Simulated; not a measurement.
LaS:

```
La S
1.0
     0.00000    2.92700    2.92700
     2.92700    0.00000    2.92700
     2.92700    2.92700    0.00000
La S
1 1
Cartesian
  0.0000 0.0000 0.0000
  2.9270 2.9270 2.9270
```

* Program: an electronic-structure code
* Task: relaxation of cell and atoms
* Functional: PBEsol
* Dispersion: D3(BJ)
* Potentials or basis: all-electron LAPW, scalar-relativistic
* Basis error allowed: 0.001 eV/atom
* k mesh: 8 × 8 × 8
* Occupations: fermi-dirac, width 0.05 eV
* Spin: no spin polarisation

At the start: volume 25.08 Å³/atom.

Q: How do energy, volume and symmetry change on relaxing?

A: Over 5 steps the energy falls by 22.7 meV/atom and the volume is 23.67 Å³/atom (-5.6 %); space group Fm-3m (No. 225, to 0.05 Å).

The path:
```
step  energy change (eV)  largest force (eV/Å)  volume (Å³)
   1              0.0000                0.0000        50.15
   2             -0.0446                0.0000        47.71
   3             -0.0454                0.0000        47.31
   4             -0.0454                0.0000        47.35
   5             -0.0454                0.0000        47.35
```

Final structure:
```cif
data_structure
_symmetry_space_group_name_H-M 'P 1'
_symmetry_Int_Tables_number 1
_cell_length_a 4.0607
_cell_length_b 4.0607
_cell_length_c 4.0607
_cell_angle_alpha 60.000
_cell_angle_beta 60.000
_cell_angle_gamma 60.000
_cell_volume 47.35
loop_
_atom_site_label
_atom_site_type_symbol
_atom_site_fract_x
_atom_site_fract_y
_atom_site_fract_z
_atom_site_occupancy
La1 La 0.00000 0.00000 0.00000 1
S1 S 0.50000 0.50000 0.50000 1
```

The PBEsol+D3(BJ) cell relaxation behind this (2 atoms in its input) needed 6.8 s of wall time on 2 threads of Intel Xeon 6975P-C (Granite Rapids), with a peak memory of 0.32 GiB. Launch command: `dft run input.yaml --threads 2 --pin off --max-ram 6144MiB --backend cpu --events-out ev --progress --plain --runs-dir out`. The host was shared, so the time is rough. The program was a development build.
